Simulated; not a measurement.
TiNi:

```
CELL_PARAMETERS angstrom
2.98807 0.00000 0.00000
0.00000 2.98807 0.00000
0.00000 0.00000 2.98807
ATOMIC_POSITIONS crystal
Ni 0.00000 0.00000 0.00000
Ti 0.50000 0.50000 0.50000
```

The cell comes from a database or a generator and needn't be the stable form of this composition.

Base run:

* Program: an electronic-structure code
* Functional: PBEsol
* Potentials or basis: built-in PAW
* Cutoff: 420 eV (not typed: the program's choice for these potentials)
* k mesh: 8 × 8 × 8
* Occupations: fermi-dirac, width 0.05 eV
* Spin: collinear spin, ferromagnetic start
* Starting moments: [2.0, 2.0] μB
* Fixed moment: 4 μB

Its results: pressure 17.7 GPa; site moments Ni +1.39; Ti +1.63 μB.

Q: The run is repeated on the same cell with these changes: fixed moment from 4 μB to 2 μB; moments at the start from [2.0, 2.0] to [1.0, 1.0]. What comes out?

A: Pressure 0.7 GPa; site moments Ni +0.82; Ti +0.82 μB.

Caveats: the total moment is fixed, so each spin has its own Fermi level; the PAW data sets come from PBE, with cores solved anew for the run's functional, which leaves a small shift of forces and pressure; the thresholds are loose for stress.

Time and hardware: of two timed runs behind this (PBEsol single point; inputs of 2 atoms), the shorter took 1.2 s of wall time and the longer 1.3 s, on 2 threads of Intel Xeon Platinum 8488C (Sapphire Rapids). The hosts were shared, so the times are rough. The program was a development build.
